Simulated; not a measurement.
**Settings compared: LaSb**

Launch command:

```bash
dft run input.yaml --threads 1 --pin off --max-ram 2560MiB --backend cpu --events-out ev --progress --plain --runs-dir out
```

Input:

```yaml
crystal:
  lattice:
    - [0.0, 3.245827, 3.245827]
    - [3.245827, 0.0, 3.245827]
    - [3.245827, 3.245827, 0.0]
  atoms:
    - { symbol: La, position: [0.0, 0.0, 0.0] }
    - { symbol: Sb, position: [0.5, 0.5, 0.5] }
  symmetry: { tolerance: 0.0003 }
kpoints:
  mp_grid: { grid: [5, 5, 5], shift: [0, 0, 0] }
magnetization:
  spin_polarized: false
scf:
  occupations: { method: fermi_dirac }
hamiltonian:
  pseudopotentials: { kind: paw }
  xc: pbe
basis:
  ecutwfc: 420
output:
  forces: true
  stress: true
  eigenvalues: true
```

Origin of the cell: a database entry, scaled a little.

The smearing width isn't typed, so it takes its default of 0.1 eV.

Output of this run (shortened):

```
SCF iter   1: F=—  HF=-12737.122339 eV  Δρ=1.34e-3  dr2=2.23e-3
SCF iter   2: F=—  HF=-12737.121149 eV  Δρ=9.54e-4  dr2=1.27e-3
SCF iter   3: F=—  HF=-12737.120798 eV  Δρ=3.75e-4  dr2=7.34e-5
SCF iter   4: F=—  HF=-12737.120868 eV  Δρ=1.58e-4  dr2=2.59e-5
SCF iter   5: F=—  HF=-12737.120858 eV  Δρ=4.20e-5  dr2=2.21e-6
SCF iter   6: F=—  HF=-12737.120857 eV  Δρ=1.37e-5  dr2=1.11e-7
SCF iter   7: F=-12737.120857 eV  HF=-12737.120857 eV  Δρ=6.57e-6  dr2=3.51e-8
SCF 1 converged in 7 iterations: F = -12737.120857 eV  dr2 = 3.51e-8
SCF converged after 7 iterations
Free energy (F): -12737.120857 eV
Harris-Foulkes:  -12737.120857 eV  (|F-HF|=3.58e-8)
Internal energy: -12737.103274 eV  (E = F + TS)
E sigma→0 (E₀):  -12737.112066 eV
Entropy (-TS):   -0.017583 eV (-8.792 meV/atom)
Fermi energy:    9.607135 eV
--- Per-component energies (eV) ---
  E_band       = -213.407225
  E_kinetic    = 399.452825
  E_local      = -2065.052701  (includes V_loc(G=0)·N_el)
  E_nonlocal   = 458.999541
  E_hartree    = 899.304956
  E_xc         = -277.987957
  E_vxc        = -244.154659  (∫ρ·V_xc dr)
  E_paw        = -9993.561228  (= ΣΔE_a)
  E_vpaw       = -561.253823  (= ΣTr[D̂ρ^β])
  E_aug_tail   = -0.000002  (compensation charges beyond the density's cutoff)
  E_ewald      = -2158.258710
  E_smearing   = -0.017583  (= −TS)
  Σ components = -12737.120857   (vs F -12737.120857, Δ=0.00e0)
--- Forces (eV/Å), atoms counted from 1 ---
  atom   1  La    -0.000000     0.000000     0.000000
  atom   2  Sb     0.000000    -0.000000    -0.000000
  max |Σ_I F_I| component: 0.0 eV/Å
--- Stress (GPa, compression-positive) ---
        1.460507       0.000000      -0.000000
       -0.000000       1.460507       0.000000
       -0.000000      -0.000000       1.460507
  P = ⅓ Tr σ = 1.4605 GPa (14.605 kbar)
```

The same input was run again with these changes:

1. `magnetization` { spin_polarized: false } → { spin_polarized: true } (starts: flip); typed moments: none
2. `kpoints.mp_grid.shift` [0, 0, 0] → [0.5, 0.5, 0.5]; `hamiltonian.xc` pbe → revpbe; `scf.convergence.dr2_threshold` default → 1.0e-05
3. `scf.lower_state_search` default → "off"; `scf.occupations.method` fermi_dirac → gaussian; `scf.occupations.width` default → 0.001
4. `hamiltonian.dispersion` default → d4; `scf.algorithm` default → density_mixing

| run | end | SCF iterations | P (GPa) | max force component (eV/Å) | moment (μB) | ΔE(σ→0) (meV/atom) |
| --- | --- | --- | --- | --- | --- | --- |
| base | converged | 7 | 1.46 | 0.000 | – | 0 |
| 1 | converged | 11 | 1.46 | 0.000 | 0.00 | 0.00 |
| 2 | converged | 6 | 2.57 | 0.000 | – | – |
| 3 | converged | 8 | 1.59 | 0.000 | – | 1.46 |
| 4 | converged | 7 | -0.48 | 0.000 | – | – |

Energies are compared only where functional, datasets, charge and starting cell are the same.

Not properties of the system: run 2 (too coarse or loose: `scf.convergence.dr2_threshold` = 1.0e-05).

Caveats of the base run: no spin-orbit coupling, though heavy elements are present; the k mesh is coarse if the cell is a metal.

Run 1: spin is on but no moment was typed.
Run 2: forces of this functional can be a tenth off on datasets made under PBE; the SCF threshold is loose for forces; the k mesh keeps only part of the crystal's symmetry.

Time of the base run: 1.5 s on 1 thread of Intel(R) Xeon(R) Platinum 8488C (Sapphire Rapids), on a shared host, peak memory 0.38 GiB, from the program's own first density.
